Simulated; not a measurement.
CuTe:

```
Te Cu
1.0
     3.15500    0.00000    0.00000
     0.00000    4.09200    0.00000
     0.00000    0.00000    6.95600
Te Cu
2 2
Direct
  0.50000 0.50000 0.77870
  0.00000 0.00000 0.22130
  0.50000 0.00000 0.54730
  0.00000 0.50000 0.45270
```

Base run:

```yaml
Program: an electronic-structure code
Functional: PBEsol
Potentials_or_basis: built-in PAW
Cutoff: "420 eV (not typed: the program's choice for these potentials)"
k_mesh: 8 × 7 × 4
Occupations: fermi-dirac, width 0.05 eV
Spin: no spin polarisation
```

Its results: band gap on the k mesh none (metal or under the smearing width); pressure -2.8 GPa; largest force 0.281 eV/Å.

Task: The run is repeated on the same cell with these changes: hubbard terms from none to Cu d U = 5 eV; hubbard projectors from none to ortho-atomic (the default). What comes out?

Result: Band gap on the k mesh none (metal or under the smearing width); pressure -1.9 GPa; largest force 0.127 eV/Å.

Caveats: this functional lacks dispersion, which binds the layers, so the pressure and a relaxed spacing across them are unreliable; the PAW data sets come from PBE, with cores solved anew for the run's functional, which leaves a small shift of forces and pressure; the density of states is complete only up to the lowest level of the last band computed; U without spin polarisation on a metal has little footing (some runs); the U is typed as a test and isn't derived for this compound (some runs).

Time and hardware: of two timed runs behind this (inputs of 4 atoms), the shorter took 10 s of wall time and the longer 12 s, on 2 threads of Intel Xeon 6975P-C (Granite Rapids). Launch command: `dft run input.yaml --threads 2 --pin off --max-ram 5632MiB --backend cpu --events-out ev --progress --plain --runs-dir out`. The hosts were shared, and the program was a development build.
